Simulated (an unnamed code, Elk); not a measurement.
## Density of states of KBr

```
K Br
1.0
     0.00000    3.29250    3.29250
     3.29250    0.00000    3.29250
     3.29250    3.29250    0.00000
K Br
1 1
Direct
  0.00000 0.00000 0.00000
  0.50000 0.50000 0.50000
```

The cell is COD entry 1010046, as deposited and not checked against the literature; nothing was relaxed. It is an old determination, and later ones may differ.

Theory: DFT, PBE, all-electron APW+lo, Dirac cores, scalar-relativistic bands (Elk 11.2.3 with local patches).

Sampling and basis: a Γ-centred 7×7×7 k mesh, Fermi–Dirac smearing of 0.0136 eV, R·Kmax = 8 on the mean sphere radius, lmax = 10, no spin polarisation; local orbitals for empty d or f shells were added to the species files; the unnamed code's LAPW agrees with Elk's plain run of this crystal within 0.15 eV in the gap (where the two part, Elk's levels and gaps are left out).

States per eV and cell, averaged over 0.6 eV, from -1.6 to 5.7 eV, with energies (bin centres) from the valence-band top; empty bins are left out. The partial columns, the largest 3 alone, are parts inside the muffin-tin spheres by angular momentum, or the part between the spheres (interstitial), summed over atoms of an element.

```csv
E (eV),total,Br p,interstitial,K p
-1.4,0.23,0.13,0.10,0.00
-0.8,4.10,2.46,1.55,0.04
-0.3,5.90,3.89,1.91,0.05
0.3,0.14,0.10,0.04,0.00
5.0,0.08,0.00,0.06,0.00
5.5,0.22,0.01,0.17,0.00
```

(1) Which of the resolved shells contributes most in the top eV of the valence band?

## Answers

(1) Br p, with 64 % of all states there; K p follows with 1 %.

Wall time of the runs with 2 atoms in the input: unnamed code, 11 s on one thread of Arm Neoverse V1. The hosts were shared, so the times are rough. The unnamed code was a development build.
